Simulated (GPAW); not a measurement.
Runs of GPAW 26.7.0 on Co. It takes space group P-3m1 (No. 164, trigonal). Conventional cell: a = 2.487 Å, b = 2.487 Å, c = 4.063 Å, α = 90.00°, β = 90.00°, γ = 120.00°. Co (site symmetry 3m) is surrounded by 12 Co at 2.42 to 2.55 Å.

| task | level | potentials or basis | cell | k mesh | band path | band points | optimizer | fmax | max steps | gap on the mesh (eV) | pressure (GPa) | moment (μB) | relaxed volume (Å³/atom) | largest force (eV/Å) |
| --- | --- | --- | --- | --- | --- | --- | --- | --- | --- | --- | --- | --- | --- | --- |
| band structure | PBEsol | PAW data sets generated in the run's folder for this functional, pw | as given | 10 × 10 × 5 | GMKGALHA,LM,KH | 60 | - | - | - | - | (b) | (c) | - | 0.46 |
| relaxation of cell and atoms | PBEsol | PAW data sets generated in the run's folder for this functional, pw | relaxed | 9 × 9 × 5 | - | - | BFGS | 0.02 eV/Å | 60 | none | 0.0 | 3.05 | 10.36 | 0.01 |
| band structure | LDA | the program's PAW data sets (release 1.2.1) made for this functional, pw | as given | 10 × 10 × 5 | GMKGALHA,LM,KH | 60 | - | - | - | - | -16.7 | 3.26 | - | 0.41 |
| relaxation of cell and atoms | PBEsol+D3(BJ) | PAW data sets generated in the run's folder for this functional, pw | relaxed | 9 × 9 × 5 | - | - | BFGS | 0.02 eV/Å | 60 | none | 0.0 | 3.03 | 10.12 | 0.01 |
| relaxation of cell and atoms | PBEsol+D3 | PAW data sets generated in the run's folder for this functional, pw | relaxed | 9 × 9 × 5 | - | - | BFGS | 0.02 eV/Å | 60 | none | 0.0 | 3.03 | 10.14 | 0.01 |
| relaxation of cell and atoms | PBEsol+D3(BJ)+ATM | PAW data sets generated in the run's folder for this functional, pw | relaxed | 9 × 9 × 5 | - | - | BFGS | 0.02 eV/Å | 60 | none | 0.0 | 3.03 | 10.18 | 0.01 |
| single point | PBEsol | PAW data sets generated in the run's folder for this functional, pw | as given | 12 × 12 × 7 | - | - | - | - | - | none | -9.0 | 3.26 | - | (a) |

Alike in all rows: spin collinear, ferromagnetic start; cutoff (eV) 600; smearing fermi-dirac 0.05 eV.

Problem. Fill in the values left out.

Solution. (a) 0.48; (b) -8.4; (c) 3.34.

Caveats: each step starts from the last one's moments, so a moment once lost doesn't come back (some runs); the real-space grid changes only in steps as the cell moves (some runs); pairwise dispersion overbinds metals, which lowers pressure and volume (some runs).

A k mesh can miss the band edges.

A gap of «none» marks a metal or a gap under the smearing width.

Not every run made on this cell is shown here.

Time and hardware: 7 timed runs behind this (inputs of 2 atoms) took 60 to 77 s of wall time each (median 71 s), on one thread of various AMD EPYC and Arm Neoverse processors. For example: LDA band structure, 60 s; PBEsol single point, 62 s; PBEsol band structure, 66 s; PBEsol+D3(BJ) cell relaxation, 71 s; PBEsol+D3 cell relaxation, 75 s; PBEsol cell relaxation, 77 s. This isn't a like-for-like benchmark. The hosts were shared with other jobs, which can slow a run.
